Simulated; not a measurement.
# AgO: squeezing one contact

An exercise on one series of results from a longer session: the logs are not shown, and one member is left open.

Computed with an electronic-structure code (DFT PBEsol, with the methods named in each step, unless a step's input says otherwise).

## The structure to begin with

The structure is cubic, space group F-43m (No. 216). The conventional cell has a = 4.816 Å, b = 4.816 Å, c = 4.816 Å, α = 90.00°, β = 90.00°, γ = 90.00°. Ag (site symmetry -43m) is surrounded by 4 O at 2.09 Å. O (site symmetry -43m) has 4 Ag at 2.09 Å in its first shell of neighbours.

Structure file:

```cif
data_structure
_symmetry_space_group_name_H-M 'F-43m'
_symmetry_Int_Tables_number 216
_cell_length_a 4.8160
_cell_length_b 4.8160
_cell_length_c 4.8160
_cell_angle_alpha 90.000
_cell_angle_beta 90.000
_cell_angle_gamma 90.000
_cell_volume 111.70
loop_
_atom_site_label
_atom_site_type_symbol
_atom_site_symmetry_multiplicity
_atom_site_Wyckoff_symbol
_atom_site_fract_x
_atom_site_fract_y
_atom_site_fract_z
_atom_site_occupancy
Ag1 Ag 4 a 0.00000 0.00000 0.00000 1
O1 O 4 d 0.25000 0.25000 0.75000 1
```

The file gives the conventional cell by its symmetry; the runs use the cell typed in the input.

Atoms are numbered in the order of the input: Ag1, O2.

The first run:

File input.yaml:

```yaml
crystal:
  lattice:
    - [0.0, 2.408, 2.408]
    - [2.408, 0.0, 2.408]
    - [2.408, 2.408, 0.0]
  atoms:
    - { symbol: Ag, position: [0.0, 0.0, 0.0] }
    - { symbol: O, position: [0.25, 0.25, 0.25] }
kpoints:
  mp_grid: { grid: [8, 8, 8] }
scf:
  occupations: { method: fermi_dirac, width: 0.03 }
hamiltonian:
  xc: pbesol
  pseudopotentials: { kind: paw }
output:
  forces: true
  stress: true
  eigenvalues: true
  populations: true
  write_density: true
  write_potential: true
  elf: true
  volumetric_format: npy
```

Launch:

```
> dft run input.yaml --threads 1 --pin off --max-ram 2048MiB --backend cpu --events-out ev --progress --plain --runs-dir out
```

Steps of the session up to this table: Shortest bond scaled by 1, PAW; Shortest bond scaled by 1.1, PAW; Shortest bond scaled by 0.88, PAW; Shortest bond scaled by 0.76, PAW; Shortest bond scaled by 0.58, PAW; Shortest bond scaled by 0.58, PAW (level accurate).

One of the session's tables, all rows but one given; the rest of the session is left out.

| method | length (Å) | F from the given length (eV/cell) | force along the bond (eV/Å) | pressure (GPa) | largest force (eV/Å) |
| --- | --- | --- | --- | --- | --- |
| PAW | 1.210 | 20.423 | 105.116 | 251.44 | 105.116 |
| PAW | 1.585 | 2.506 | 16.425 | 51.74 | 16.425 |
| PAW | 1.835 | 0.322 | 3.474 | 17.55 | 3.474 |
| PAW | 2.085 | 0.000 | 0.000 | 10.90 | 0.000 |
| PAW | 2.294 | ? | ? | ? | ? |
| PAW (level accurate) | 1.210 | – | 107.239 | 257.56 | 107.239 |

Estimate the missing values for PAW, 2.294.

The run gave: F from the given length (eV/cell): 0.037; force along the bond (eV/Å): -0.208; pressure (GPa): 12.19; largest force (eV/Å): 0.208.

To keep in mind: AgO has an odd count of electrons, so a run without spin can force a false metal and spoil its energy. Warnings in the runs' records: written density without core change.

Cost: 6 timed runs behind this (inputs of 2 atoms) took 2.1 to 17 s of wall time each (median 4.2 s), on one thread of Arm Neoverse V1. The hosts were shared with other jobs. The program was a development build.
